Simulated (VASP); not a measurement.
SnS: single point with PBE

SnS:

```
Sn S
1.0
     0.00000    3.26514    3.26514
     3.26514    0.00000    3.26514
     3.26514    3.26514    0.00000
Sn S
1 1
Direct
  0.00000 0.00000 0.00000
  0.25000 0.25000 0.25000
```

Measurements of this composition are mostly on another form, of space group No. 62.

* Program: VASP 6.6.1
* Task: single point
* Functional: PBE
* Potentials or basis: VASP PAW PBE potentials, release 64 (Sn_d_GW, S_GW)
* Cutoff: 450 eV
* k mesh: 3 × 3 × 3
* Occupations: gaussian, width 0.02 eV
* Spin: no spin polarisation
* Further INCAR settings: ALGO = Fast; EDIFF = 1e-07

```yaml
Pressure: -0.8 GPa
Band_gap_on_the_k_mesh: 0.96 eV, indirect (least direct gap 1.16 eV)
```

Levels at points of the mesh, in eV from the valence-band top:
| k point | band 6 | band 7 | band 8 | band 9 | band 10 | band 11 | band 12 | band 13 | band 14 |
| --- | --- | --- | --- | --- | --- | --- | --- | --- | --- |
| (0.00, 0.00, 0.00) | -12.48 | -4.46 | -1.87 | -1.87 | -1.87 | 2.36 | 2.36 | 2.36 | 5.98 |

Wall time 15 s on 1 thread of Intel(R) Xeon(R) 6975P-C (Granite Rapids) (shared host), peak memory 0.18 GiB.

Caveat: the k mesh is coarse (spacing up to 0.56 Å⁻¹), so the values aren't converged; spin-orbit coupling is left out, which moves the levels of the heavy elements; an odd mesh through Γ misses points on the zone boundary, where band edges often lie.
